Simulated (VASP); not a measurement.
An input for VASP 6.6.1 (LaGaO3):

The input INCAR:

```
  ALGO = Normal
  EDIFF = 1E-6
  ENCUT = 520
  ISIF = 2
  ISMEAR = -5
  IVDW = 11
  LASPH = True
  LCHARG = True
  LELF = True
  LMIXTAU = True
  LREAL = Auto
  LWAVE = False
  METAGGA = M06L
  NELM = 60
  PREC = Accurate
  SIGMA = 0.05
  VDW_S6 = 1.0
  VDW_S8 = 0.0
  VDW_SR = 1.581
  VDW_SR8 = 1.0
```

KPOINTS

```
k-points
0
Gamma
  1 1 1
```

Contents of POSCAR:

```
LaGaO3
1.0
    2.7976921723      1.6152483288      4.4881597569
   -2.7976921723      1.6152483288      4.4881597569
    0.0000000000     -3.2304966576      4.4881597569
La Ga O
2 2 6
Direct
    0.2482240000      0.2482240000      0.2482240000
    0.7482240000      0.7482240000      0.7482240000
    0.9963950000      0.9963950000      0.9963950000
    0.4963950000      0.4963950000      0.4963950000
    0.1756960000      0.7426040000      0.3151800000
    0.7426040000      0.3151800000      0.1756960000
    0.3151800000      0.1756960000      0.7426040000
    0.2426040000      0.6756960000      0.8151800000
    0.6756960000      0.8151800000      0.2426040000
    0.8151800000      0.2426040000      0.6756960000
```

Potentials or basis: VASP PAW PBE potentials, release 64 (La, Ga_d, O).

Run with:

```bash
$ cat potpaw_PBE.64/La/POTCAR potpaw_PBE.64/Ga_d/POTCAR potpaw_PBE.64/O/POTCAR > POTCAR
$ mpirun -np 1 vasp_std > vasp.out
```

Q: Does this run start?

A: The run stopped without a result. It printed:

OUTCAR:

```text
EDIFF = 1E-6
   ENCUT = 520
   ISIF = 2
   ISMEAR = -5
   IVDW = 11
   LASPH = True
   LREAL = Auto
   METAGGA = M06L
   NELM = 60
   PREC = Accurate
[... 130 lines left out ...]
|     EEEEEEE  RRRRRR   RRRRRR   OOOOOOO  RRRRRR      ###     ###     ###     |
|     E        R     R  R     R  O     O  R     R     ###     ###     ###     |
|     E        R     R  R     R  O     O  R     R     ###     ###     ###     |
|     EEEEE    RRRRRR   RRRRRR   O     O  RRRRRR       #       #       #      |
|     E        R   R    R   R    O     O  R   R                               |
|     E        R    R   R    R   O     O  R    R      ###     ###     ###     |
|     EEEEEEE  R     R  R     R  OOOOOOO  R     R     ###     ###     ###     |
|                                                                             |
|     IBZKPT: tetrahedron method fails for NKPT<4. NKPT = 1                   |
|                                                                             |
|       ---->  I REFUSE TO CONTINUE WITH THIS SICK JOB ... BYE!!! <----       |
|                                                                             |
 -----------------------------------------------------------------------------
```

On the terminal:

```text
POSCAR found type information on POSCAR LaGaO
 POSCAR found :  3 types and      10 ions
[... 44 lines left out ...]

1
```

Run time: the VASP run behind this (10 atoms in its input) lasted 0.9 s of wall time on one MPI rank of Intel Xeon Platinum 8488C (Sapphire Rapids). The host was shared with other jobs.
